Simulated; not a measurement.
A run of the program:

Contents of input.yaml:

```yaml
crystal:
  lattice:
    - [-2.1, 2.1, 4.0]
    - [2.1, -2.1, 4.0]
    - [2.1, 2.1, -4.0]
  atoms:
    - { symbol: Mo, position: [0.742, 0.742, 0.0] }
    - { symbol: Mo, position: [0.492, 0.992, 0.5] }
    - { symbol: Mo, position: [0.008, 0.508, 0.5] }
    - { symbol: Mo, position: [0.258, 0.258, 0.0] }
    - { symbol: "N", position: [0.75, 0.25, 0.5] }
    - { symbol: "N", position: [0.0, 0.0, 0.0] }
hamiltonian:
  xc: pbe
  pseudopotentials: { kind: paw }
kpoints:
  mp_grid: { grid: [9, 9, 9] }
scf:
  occupations: { method: fermi_dirac, width: 0.05 }
output:
  forces: true
  stress: true
  eigenvalues: true
  write_density: true
  write_potential: true
  elf: true
  volumetric_format: npy
```

Potentials or basis: built-in PAW.

The run is started by

```sh
$ dft run input.yaml --threads 2 --pin off --max-ram 5632MiB --backend cpu --events-out ev --progress --plain --runs-dir out
```

Hardware: 2 threads of AMD EPYC (Zen 3) (shared host).

**Question.** Estimate the wall time of this run.

**Answer.** It took 22 s on 2 threads of AMD EPYC (Zen 3) (shared host), peak memory 0.48 GiB. Counts: scf iterations 6, plane waves 1345, k points 75, bands 40.
